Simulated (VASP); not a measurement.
A run of VASP 6.6.1 is set up as follows.

The input run.py:

```python
from ase.calculators.vasp import Vasp
from ase.dft.bandgap import bandgap
from ase.io import read

atoms = read('KNbO3.xyz')
calc = Vasp(
    directory='calc',
    xc='pbe',
    pp='PBE',
    setups='recommended',
    pp_version='54',
    prec='Accurate',
    encut=520,
    ediff=1e-06,
    ismear=0,
    sigma=0.02,
    lreal=False,
    lasph=True,
    nelm=100,
    algo='Normal',
    isif=2,
    lwave=False,
    lcharg=False,
    kpts=[7, 7, 7],
    gamma=True,
    nbands=28,
)
atoms.calc = calc

print('energy (eV):', atoms.get_potential_energy())
print('free energy (eV):', atoms.get_potential_energy(force_consistent=True))
print('forces (eV/A):')
print(atoms.get_forces())
print('stress (eV/A^3, Voigt):', atoms.get_stress())
print('Fermi level (eV):', calc.get_fermi_level())
gap, top, bottom = bandgap(calc)
print('band gap (eV):', gap, 'from (spin, k, band)', top, 'to', bottom)
```

File KNbO3.xyz:

```xyz
5
Lattice="3.9960000000 0.0000000000 0.0000000000 0.0000000000 3.9960000000 0.0000000000 0.0000000000 0.0000000000 4.0630000000" Properties=species:S:1:pos:R:3 pbc="T T T"
Nb     1.9980000000      1.9980000000      2.0315000000
K      0.0000000000      0.0000000000      0.0731340000
O      0.0000000000      1.9980000000      2.1940200000
O      1.9980000000      0.0000000000      2.1940200000
O      1.9980000000      1.9980000000      0.1787720000
```

Potentials or basis: VASP PAW PBE potentials, release 54 (Nb_sv, K_sv, O).

Command:

```console
$ python run.py
```

Problem. Predict the band gap on the k mesh.

Solution. 1.66 eV, indirect (least direct gap 2.43 eV).

Problem. What does it give for the pressure?

Solution. 3.2 GPa.

Problem. Predict the largest force.

Solution. 0.189 eV/Å.

Forces in eV/Å, atoms in the order of the input:
```
Nb   0.000  0.000  0.189
K    0.000  0.000 -0.019
O    0.000  0.000 -0.020
O    0.000  0.000 -0.020
O    0.000  0.000 -0.130
```

Caveat: an odd mesh through Γ misses points on the zone boundary, where band edges often lie.

Run time: the PBE single point behind this (5 atoms in its input) took 2.9 min of wall time on one MPI rank of AMD EPYC 7571. The host was shared with other jobs.
